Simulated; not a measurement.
Runs of the program on Pd. Symmetry: Im-3m, No. 229, cubic system. The conventional cell has a = 3.145 Å, b = 3.145 Å, c = 3.145 Å, α = 90.00°, β = 90.00°, γ = 90.00°. Around Pd (site symmetry m-3m) lie 8 Pd at 2.72 Å. This isn't the form of Pd at room conditions, which is fcc.

| task | level | spin | cell | k mesh | cutoff (eV) | points for each segment of the path | gap on the mesh (eV) | pressure (GPa) | relaxed volume (Å³/atom) |
| --- | --- | --- | --- | --- | --- | --- | --- | --- | --- |
| relaxation of cell and atoms | RPBE+D4 | off | relaxed | 12 × 12 × 12 | 420 | - | none | 0.0 | 15.04 |
| relaxation of cell and atoms | PBEsol+D3(BJ) | off | relaxed | 12 × 12 × 12 | 420 | - | none | 0.0 | (b) |
| relaxation of cell and atoms | PBEsol+D4 | off | relaxed | 12 × 12 × 12 | 420 | - | none | 0.0 | (a) |
| relaxation of cell and atoms | RPBE+D3(BJ) | off | relaxed | 12 × 12 × 12 | 420 | - | none | 0.0 | 12.97 |
| band structure | r2SCAN | SOC, no magnetisation | as given | 9 × 9 × 9 | 500 | 14 | none | -5.7 | - |

Alike in all rows: potentials or basis built-in PAW; smearing fermi-dirac 0.05 eV.

Q: Estimate the missing entries.

A: (a) 14.45; (b) 14.17.

Caveats: the PAW data sets come from PBE, with cores solved anew for the run's functional, which leaves a small shift of forces and pressure; the plane-wave basis is chosen anew once the cell has moved, so the energies of steps on either side of that aren't comparable (some runs); pairwise dispersion overbinds metals, which lowers pressure and volume (some runs); the volume moved by over 15 % (some runs).

A k mesh can miss the band edges, and rows without SOC leave out spin-orbit coupling on Pd.

A gap of «none» marks a metal or a gap under the smearing width.

Runs at the PBE level aren't shown here.

Wall time of the runs: RPBE+D4 cell relaxation, 3.1 s; PBEsol+D4 cell relaxation, 3.2 s; RPBE+D3(BJ) cell relaxation, 3.8 s; PBEsol+D3(BJ) cell relaxation, 4.1 s; r2SCAN band structure with spin-orbit coupling, 8.4 s. They ran on 2 threads of Arm Neoverse V2. Launch command: `dft run input.yaml --threads 2 --pin off --max-ram 5632MiB --backend cpu --events-out ev --progress --plain --runs-dir out`. This isn't a like-for-like benchmark. The hosts were shared, and the program was a development build.
